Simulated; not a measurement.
# RbVF3: magnetic order and moments

One table from this session's results is given with a row withheld; the runs are named, their logs left out.

Program: an electronic-structure code. Level of theory: DFT PBE, scalar-relativistic, plane waves, PAW. These are calculated values, not measurements.

## The system as given

Symmetry: Pm-3m, No. 221, cubic system. The conventional cell has a = 4.182 Å, b = 4.182 Å, c = 4.182 Å, α = 90.00°, β = 90.00°, γ = 90.00°. Around Rb (site symmetry m-3m) lie 12 F at 2.96 Å. Around V (site symmetry m-3m) lie 6 F at 2.09 Å. F (site symmetry 4/mmm) is surrounded by 2 V at 2.09 Å and 4 Rb at 2.96 Å.

Structure file:

```cif
data_structure
_symmetry_space_group_name_H-M 'Pm-3m'
_symmetry_Int_Tables_number 221
_cell_length_a 4.1820
_cell_length_b 4.1820
_cell_length_c 4.1820
_cell_angle_alpha 90.000
_cell_angle_beta 90.000
_cell_angle_gamma 90.000
_cell_volume 73.14
loop_
_atom_site_label
_atom_site_type_symbol
_atom_site_symmetry_multiplicity
_atom_site_Wyckoff_symbol
_atom_site_fract_x
_atom_site_fract_y
_atom_site_fract_z
_atom_site_occupancy
Rb1 Rb 1 a 0.00000 0.00000 0.00000 1
V1 V 1 b 0.50000 0.50000 0.50000 1
F1 F 3 c 0.50000 0.50000 0.00000 1
```

Source of the structure: the Crystallography Open Database. It is taken as it stands there.

Set-up of the first run:

Input file input.yaml:

```yaml
crystal:
  lattice:
    - [4.182, 0.0, 0.0]
    - [0.0, 4.182, 0.0]
    - [0.0, 0.0, 4.182]
  atoms:
    - { symbol: Rb, position: [0.0, 0.0, 0.0] }
    - { symbol: V, position: [0.5, 0.5, 0.5], spin: 2.0 }
    - { symbol: F, position: [0.5, 0.5, 0.0] }
    - { symbol: F, position: [0.0, 0.5, 0.5] }
    - { symbol: F, position: [0.5, 0.0, 0.5] }
basis:
  ecutwfc: 420
kpoints:
  mp_grid: { grid: [4, 4, 4] }
hamiltonian:
  xc: pbe
scf:
  occupations: { method: gaussian, width: 0.1 }
output:
  forces: true
  stress: true
  eigenvalues: true
  populations: true
magnetization:
  spin_polarized: true
```

Command:

```
$ dft run input.yaml --threads 1 --pin off --max-ram 2560MiB --backend cpu --events-out ev --progress --plain --runs-dir out
```

Among the steps run: A first look at the start; The base run; Magnetic start: no spin polarisation; Magnetic start: ferromagnetic; Start: large parallel starting moments; Magnetic start: antiferromagnetic, doubled cell, propagation vector (0, 0, 1/2); Magnetic start: antiferromagnetic, doubled cell, propagation vector (0, 1/2, 1/2); Start: antiferromagnetic, doubled cell, propagation vector (1/2, 1/2, 1/2); Magnetic start: small parallel starting moments.

One table of the session follows, with a row left open; its other results are not shown here.

It belongs to the step «The magnetic starts in order of energy». 

| start | energy above the lowest (meV/atom) | gap on the mesh (eV) |
| --- | --- | --- |
| antiferromagnetic, doubled cell, propagation vector (1/2, 1/2, 1/2) | 0.00 | 1.72 |
| antiferromagnetic, doubled cell, propagation vector (0, 1/2, 1/2) | ? | ? |
| antiferromagnetic, doubled cell, propagation vector (0, 0, 1/2) | 8.52 | 0.85 |
| ferromagnetic | 12.9 | 0.82 |
| large parallel starting moments | 12.9 | 0.82 |
| small parallel starting moments | 12.9 | 0.82 |
| no spin | 326 | metal |

**Question.** Estimate the row for antiferromagnetic, doubled cell, propagation vector (0, 1/2, 1/2).

The run gave: energy above the lowest (meV/atom): 4.25; gap on the mesh (eV): 1.19. In the column «energy above the lowest (meV/atom)» it lies between antiferromagnetic, doubled cell, propagation vector (1/2, 1/2, 1/2) (0.00) and antiferromagnetic, doubled cell, propagation vector (0, 0, 1/2) (8.52).

Limits of these values: Only these starts were tried, so a lower state is not ruled out. Warnings in the runs' records: given moment on shells.

Time and hardware: 9 of the runs behind this (PBE single point; inputs of 5 to 10 atoms) needed 3.2 to 39 s of wall time each (median 9.7 s), on one thread of Arm Neoverse V2. The hosts were shared, and the program was a development build.
